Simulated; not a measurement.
Runs of the program on EuFe2As2. It takes space group Fmmm (No. 69, orthorhombic). Conventional cell: a = 5.498 Å, b = 5.555 Å, c = 12.059 Å, α = 90.00°, β = 90.00°, γ = 90.00°. Around Eu (site symmetry mmm) lie 8 As at 3.21 to 3.23 Å and 8 Fe at 3.59 Å. Around As (site symmetry mm2) lie 4 Fe at 2.38 Å. Fe (site symmetry 222) has 4 As at 2.38 Å as nearest neighbours.

```csv
spin,gap on the mesh (eV),pressure (GPa),moment (μB),largest force (eV/Å)
"collinear, random start",none,-8.0,7.02,0.88
off,none,-14.7,-,1.11
"collinear, ferrimagnetic start",none,-8.0,7.02,0.88
"collinear, antiferromagnetic start",none,-8.0,7.02,0.88
"collinear, ferromagnetic start",none,(a),(b),1.05
```

Alike in all rows: task single point; level PBEsol; potentials or basis built-in PAW; cell as given; k mesh 7 × 7 × 7; cutoff (eV) 420; smearing fermi-dirac 0.05 eV.

Task: Fill in the values left out.

Result: (a) -10.9; (b) 8.30.

Caveats: without U or exact exchange the f levels are misplaced, which can close gaps and shift moments and volumes; the PAW data sets come from PBE, with cores solved anew for the run's functional, which leaves a small shift of forces and pressure; spin-orbit coupling is left out, which moves the levels of the heavy elements (some runs); forces of over 1 eV/Å show positions far from the minimum, so gaps and moduli don't describe the material at rest (some runs); the starting moments weren't kept (some runs).

A k mesh can miss the band edges, and the runs leave out spin-orbit coupling on As, Eu.

A gap of «none» marks a metal or a gap under the smearing width.

Timing: 5 timed runs behind this (PBEsol single point; inputs of 5 atoms) took 11 s to 2.9 min of wall time each (median 76 s), on 2 threads of Arm Neoverse V2. Launch command: `dft run input.yaml --threads 2 --pin off --max-ram 5632MiB --backend cpu --events-out ev --progress --plain --runs-dir out`. The hosts were shared with other jobs. The program was a development build.
